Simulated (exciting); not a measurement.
A run of exciting sodium is set up as follows.

File input.xml:

```xml
<input>
  <title>HfS2</title>
  <structure speciespath="./" tshift="false">
    <crystal scale="1">
      <basevect>6.877968485811 0.000000000000 0.000000000000</basevect>
      <basevect>-3.438984242905 5.956495435095 0.000000000000</basevect>
      <basevect>0.000000000000 0.000000000000 11.443354598862</basevect>
    </crystal>
    <species speciesfile="Hf.xml" rmt="2.3">
      <atom coord="0.000000000000 0.000000000000 0.000000000000"/>
    </species>
    <species speciesfile="S.xml" rmt="1.9">
      <atom coord="0.333333333300 0.666666666700 0.236047950000"/>
      <atom coord="0.666666666700 0.333333333300 0.763952050000"/>
    </species>
  </structure>
  <groundstate do="fromscratch" ngridk="8 8 5" rgkmax="7.5" gmaxvr="14" lmaxapw="10" lmaxmat="10" lmaxvr="8" xctype="LDA_PW" stype="Fermi Dirac" swidth="0.00183747" nempty="16" ValenceRelativity="iora*" epsengy="1e-05" epspot="1e-05" maxscl="60" outputlevel="high"/>
  <properties>
    <bandstructure>
      <plot1d>
        <path steps="80">
          <point coord="0 0 0" label="G"/>
          <point coord="0.5 0 0" label="M"/>
          <point coord="0.3333333333 0.3333333333 0" label="K"/>
          <point coord="0 0 0" label="G"/>
          <point coord="0 0 0.5" label="A"/>
          <point coord="0.5 0 0.5" label="L"/>
          <point coord="0.3333333333 0.3333333333 0.5" label="H"/>
          <point coord="0 0 0.5" label="A" breakafter="true"/>
          <point coord="0.5 0 0.5" label="L"/>
          <point coord="0.5 0 0" label="M" breakafter="true"/>
          <point coord="0.3333333333 0.3333333333 0" label="K"/>
          <point coord="0.3333333333 0.3333333333 0.5" label="H"/>
        </path>
      </plot1d>
    </bandstructure>
    <dos nwdos="300" winddos="-0.6 0.5" inttype="tetra" ngrdos="100" nsmdos="2"/>
    <chargedensityplot>
      <plot3d>
        <box grid="19 19 31">
          <origin coord="0 0 0"/>
          <point coord="1 0 0"/>
          <point coord="0 1 0"/>
          <point coord="0 0 1"/>
        </box>
      </plot3d>
    </chargedensityplot>
    <elfplot>
      <plot3d>
        <box grid="19 19 31">
          <origin coord="0 0 0"/>
          <point coord="1 0 0"/>
          <point coord="0 1 0"/>
          <point coord="0 0 1"/>
        </box>
      </plot3d>
    </elfplot>
    <exccplot>
      <plot3d>
        <box grid="19 19 31">
          <origin coord="0 0 0"/>
          <point coord="1 0 0"/>
          <point coord="0 1 0"/>
          <point coord="0 0 1"/>
        </box>
      </plot3d>
    </exccplot>
  </properties>
</input>
```

Potentials or basis: all-electron LAPW+lo, shipped species files, valence relativity iora*.

Launch:

```bash
$ OMP_NUM_THREADS=1 exciting_smp
```

Task: Estimate the band gap on the k mesh.

Result: 1.04 eV, indirect (least direct gap 1.76 eV).

Task: Estimate the band gap along the path.

Result: 1.02 eV, indirect (least direct gap 1.82 eV).

States per cell in windows of 0.5 eV (zero at the valence-band top; states under -8 eV left out):
| from (eV) | total |
| --- | --- |
| -8.0 | 0.00 |
| -7.5 | 0.00 |
| -7.0 | 0.00 |
| -6.5 | 0.00 |
| -6.0 | 0.00 |
| -5.5 | 0.00 |
| -5.0 | 0.36 |
| -4.5 | 1.00 |
| -4.0 | 1.13 |
| -3.5 | 1.53 |
| -3.0 | 1.59 |
| -2.5 | 2.00 |
| -2.0 | 1.20 |
| -1.5 | 1.54 |
| -1.0 | 1.01 |
| -0.5 | 0.48 |
| 0.0 | 0.04 |
| 0.5 | 0.01 |
| 1.0 | 0.37 |
| 1.5 | 0.92 |
| 2.0 | 0.93 |
| 2.5 | 0.61 |
| 3.0 | 1.05 |
| 3.5 | 1.68 |
| 4.0 | 0.25 |
| 4.5 | 0.31 |
| 5.0 | 1.38 |
| 5.5 | 1.25 |
| 6.0 | 1.06 |
| 6.5 | 0.69 |
| 7.0 | 1.40 |
| 7.5 | 1.28 |

Caveat: the tetrahedron DOS on this energy grid can lose part of the weight of narrow d or f bands; spin-orbit coupling is left out, which moves the levels of the heavy elements.

**The experiment to reproduce.**

“Stress-Tuned Optical Transitions in Layered 1T-MX2 (M= Hf, Zr, Sn; X= S, Se) Crystals”, 2022, arxiv:2210.12074 quotes, for a bulk crystal of HfS2: band gap 1.96 eV (indirect).

Measured gap of HfS2: 1.96 eV (indirect; quoted in “Stress-Tuned Optical Transitions in Layered 1T-MX2 (M= Hf, Zr, Sn; X= S, Se) Crystals”, 2022, arxiv:2210.12074). This calculation gives 1.02 eV (-0.94 eV). Spin-orbit coupling on Hf is left out. The value is that of LDA, without temperature or zero-point motion. Semilocal functionals fall short of measured gaps as a rule. The cell is a database's relaxed one, not the measured one, which moves gaps too.

Run time: the LDA band structure behind this (3 atoms in its input) needed 5 min on one thread of Arm Neoverse V2. The host was shared, so the time is rough.
